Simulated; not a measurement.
**How far is PAW off for YN?**

```yaml
crystal:
  lattice:
    - [-0.04877, 2.41411, 2.41411]
    - [2.41411, -0.04877, 2.41411]
    - [2.41411, 2.41411, -0.04877]
  atoms:
    - { symbol: Y, position: [0.00000, 0.00000, 0.00000] }
    - { symbol: N, position: [0.50000, 0.50000, 0.50000] }
```

Atoms are numbered in the order listed.

Conventional cell: a = 3.483 Å, b = 3.483 Å, c = 8.278 Å, α = 90.00°, β = 90.00°, γ = 120.00°. Y (atom 1) is surrounded by 6 N at 2.44 Å. N (atom 2) has 6 Y at 2.44 Å as nearest neighbours.

The cell is COD entry 9008768, as deposited and not checked against the literature; nothing was relaxed. The listed cell was then made from it by scaling, straining or moving an atom.

Levels of theory: DFT, PBE, PAW with the program's default frozen-core files, scalar-relativistic; DFT, PBE, all-electron PAW with datasets made for the crystal, scalar-relativistic; DFT, PBE, all-electron LAPW, scalar-relativistic.

For PAW: a Γ-centred 9×9×9 k mesh, Fermi–Dirac smearing of 0.03 eV, cutoff 420 eV, no spin polarisation. The crystal-made all-electron datasets (AE datasets) take a cutoff of 280 eV at this cell. LAPW targets a basis error of 0.5 meV/atom. The runs share mesh, smearing and spin set-up. Plane-wave (PAW) pressures include the program's estimate of the Pulay term.

Stress and pressure are positive in compression.

The change that made this cell: equal xy, yz and zx engineering shear strains of -2 %.

Spin–orbit coupling is left out, which moves gradients at and beside heavy atoms by some per cent and at worst by a factor of two.

| quantity | PAW | AE datasets | LAPW |
| --- | --- | --- | --- |
| pressure (GPa) | 2.97 | 3.00 | 3.00 |
| stress yz (GPa) | 2.40 | 2.40 | 2.40 |
| stress xz (GPa) | 2.40 | 2.40 | 2.40 |
| stress xy (GPa) | 2.40 | 2.40 | 2.40 |
| field gradient Vzz at Y1 (10²¹ V/m²) | 1.12 | 1.11 | – |
| field gradient Vzz at N2 (10²¹ V/m²) | -0.18 | -0.17 | – |

Time and hardware: 3 timed runs behind this (inputs of 2 atoms) took 2.6 to 13 s of wall time each, on one thread of Intel Xeon Platinum 8488C (Sapphire Rapids). Launch command: `dft run input.yaml --threads 1 --pin off --max-ram 3072MiB --backend cpu --events-out ev --progress --plain --runs-dir out`. The hosts were shared with other jobs. The program was a development build.
